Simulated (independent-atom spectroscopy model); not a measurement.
**Simulated characterisation of Be₂B**

Density 1.88 g/cm³ (from a cell in the Crystallography Open Database); formula mass 28.8 g/mol; mass fractions Be 62.5 %, B 37.5 %.

**Photoelectron survey.** Peak areas are calculated for a homogeneous solid (computed cross sections, dipole angular factors, TPP-2M paths, tabulated binding energies of the elements, no chemical shifts). The TPP-2M gap parameter is set to 0, which shortens the paths if the solid is an insulator. Listed are full shells bound by more than 14 eV, with kinetic energy above 150 eV and area above 1 % of the strongest (a doublet is listed only if both partners pass the cuts on binding and kinetic energy, and then whole if its stronger partner passes 1 %); Auger lines and the 2s levels of N, O and F are left out, and shallow levels are bands in real solids.

Conditions: photon energy 1253.6 eV, 90° between source and analyser.

| binding energy (eV) | assignment | relative intensity |
| --- | --- | --- |
| 111.5 | Be 1s | 86.1 |
| 188.0 | B 1s | 100.0 |

**Electron mean free paths.** Calculated: TPP-2M for λ, Dirac partial waves of free atoms for elastic scattering, and the effective attenuation length L = λ(1 − 0.738 ω), ω being the single-scattering albedo. The TPP-2M gap parameter is set to 0, which shortens the paths if the solid is an insulator. Both formulas are extrapolated above 2 keV.

TPP-2M valence count per formula unit: 7; free-electron plasmon energy 19.5 eV.

| energy (eV) | inelastic λ (nm) | elastic (nm) | transport (nm) | albedo | attenuation length (nm) |
| --- | --- | --- | --- | --- | --- |
| 200 | 0.794 | 0.463 | 2.66 | 0.230 | 0.659 |
| 300 | 1.02 | 0.642 | 5.04 | 0.169 | 0.896 |
| 421 | 1.29 | 0.860 | 8.82 | 0.128 | 1.17 |
| 500 | 1.46 | 0.997 | 11.7 | 0.111 | 1.34 |
| 700 | 1.87 | 1.35 | 20.8 | 0.083 | 1.76 |
| 1200 | 2.84 | 2.24 | 53.2 | 0.051 | 2.74 |
| 2000 | 4.29 | 3.65 | 131 | 0.032 | 4.19 |
| 2480 | 5.12 | 4.50 | 193 | 0.026 | 5.02 |

**Photon attenuation.** Mixture-rule values, computed from tabulated elemental coefficients (Elam et al. 2002): photoabsorption, coherent and incoherent scattering.

```csv
hν (keV),μ/ρ (cm²/g),half-value layer (mm),photo (%),coherent (%),incoherent (%)
28.5,0.1943,19.0,10.2,11.4,78.4
30,0.1894,19.5,8.8,10.7,80.5
40,0.1697,21.7,3.7,7.1,89.1
50,0.1596,23.1,1.9,5.0,93.1
59.54,0.1530,24.1,1.1,3.8,95.1
200,0.1107,33.3,0.0,0.5,99.5
305,0.09554,38.6,0.0,0.2,99.7
356,0.09010,40.9,0.0,0.2,99.8
511,0.07790,47.3,0.0,0.1,99.9
773,0.06486,56.8,0.0,0.1,99.9
```

**Core-loss edges.** Calculated core-loss signals from Born partial cross sections, each subshell integrated from its own tabulated edge; fine structure, white lines and giant resonances are missing. Listed are K, p, d and f edges from 35 to 3200 eV; where a pair is split by more than 0.35 of the window only the lower edge is given, and overlap of windows is ignored.

Conditions: 200 keV beam, collection semi-angle 20 mrad, window 200 eV.

| edge (eV) | assignment | relative intensity | cross section (b) |
| --- | --- | --- | --- |
| 112 | Be K | 100.0 | 34300 |
| 188 | B K | 23.6 | 16200 |
